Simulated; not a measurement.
**KHg2: frozen-core PAW against all-electron methods**

```xyz
6
Lattice="-2.5800 4.0500 4.3850 2.5800 -4.0500 4.3850 2.5800 4.0500 -4.3850" Properties=species:S:1:pos:R:3 pbc="T T T"
K     2.5800    2.0250    0.4122
K     0.0000    2.0250    3.9728
Hg    2.5800    3.5640   -2.9555
Hg    0.0000    4.5360    1.4295
Hg    2.5800   -0.4860    2.9555
Hg    0.0000    0.4860    7.3405
```

Atoms are numbered in the order listed.

The conventional cell has a = 5.160 Å, b = 8.100 Å, c = 8.770 Å, α = 90.00°, β = 90.00°, γ = 90.00°. Around K (atom 1) lie 12 Hg at 3.52 to 3.74 Å. Hg (atom 3) is surrounded by 4 Hg at 3.00 to 3.08 Å.

The cell is COD entry 2310180, as deposited and not checked against the literature; nothing was relaxed.

Spin–orbit coupling is left out, though it moves levels of the heavy atoms by tenths of an eV or more.

Levels of theory: DFT, PBE, PAW with the program's default frozen-core files, scalar-relativistic; DFT, PBE, all-electron PAW with datasets made for the crystal, scalar-relativistic; DFT, PBE, all-electron LAPW, scalar-relativistic.

For PAW: a Γ-centred 5×7×7 k mesh, Fermi–Dirac smearing of 0.05 eV, cutoff 420 eV, no spin polarisation; this mesh doesn't keep the crystal's whole symmetry, which leaves small spurious terms. The crystal-made all-electron datasets (AE datasets) take a cutoff of 260 eV at this cell. LAPW targets a basis error of 1 meV/atom. The runs share mesh, smearing and spin set-up. Plane-wave (PAW) pressures include the program's estimate of the Pulay term.

Stress and pressure are positive in compression.

No spin–orbit coupling: at heavy atoms the gradients can be off by tens of per cent for that reason.

In a metal, gradients converge slowly with the k mesh: the values move by tens of per cent from one mesh to another, at times in sign, so only the comparison on one mesh counts.

Levels count from the Fermi level.

```tsv
quantity	PAW	AE datasets	LAPW
pressure (GPa)	2.11	2.10	2.10
stress xx (GPa)	2.42	2.41	2.41
stress yy (GPa)	1.64	1.63	1.63
stress zz (GPa)	2.27	2.26	2.26
force on K1, z (eV/Å)	0.102	0.101	0.101
force on Hg3, y (eV/Å)	0.092	0.091	0.091
highest filled level at Γ (eV)	-0.302	-0.302	-0.302
lowest empty level at Γ (eV)	0.869	0.869	0.869
highest filled level at Y0 (eV)	-1.509	-1.509	-1.509
lowest empty level at Y0 (eV)	0.084	0.083	0.083
highest filled level at U0 (eV)	-1.509	-1.509	-1.509
lowest empty level at U0 (eV)	0.084	0.083	0.083
field gradient Vzz at Hg3 (10²¹ V/m²)	7.65	7.58	–
```

PAW's pressure differs from the LAPW value by about 0.01 GPa or less.

Run times: 3 timed runs behind this (inputs of 6 atoms) took 69 s to 4.7 min of wall time each, on 2 threads (processor not recorded). The program was a development build.
